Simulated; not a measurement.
# Which element?

Cell vectors (Å):

```
3.9068 0.0000 0.0000
0.0000 3.9068 0.0000
0.0000 0.0000 3.9068
```

```
atom       a       b       c
   X  0.5000  0.5000  0.5000
  Ti  0.0000  0.0000  0.0000
   O  0.5000  0.0000  0.0000
   O  0.0000  0.5000  0.0000
   O  0.0000  0.0000  0.5000
```

These are results of r²SCAN, all-electron LAPW, scalar-relativistic, not measurements. k mesh 6×6×6, strains of ±0.005, fixed occupations.

Elastic constants of a crystal by Kohn-Sham DFT: slopes of the stress over finite engineering strains of the given cell, Voigt indices, Cartesian axes as in the cell vectors.

```csv
index,elastic (GPa)
11,351.7
12,107.7
44,122.4
```

Task: All X atoms are one element. Which one was computed?

Result: Sr; the crystal is SrTiO₃ (Pm-3m).

Keep in mind: cubic perovskites of this kind tilt or polarise below some temperature, which these cells can't show.

Run time: the r2SCAN elastic-constant run behind this (5 atoms in its input) took 3.8 min (wall time) on 2 threads of Arm Neoverse V1, with a peak memory of 1 GiB. The host was shared, so the time is rough. The program was a development build.
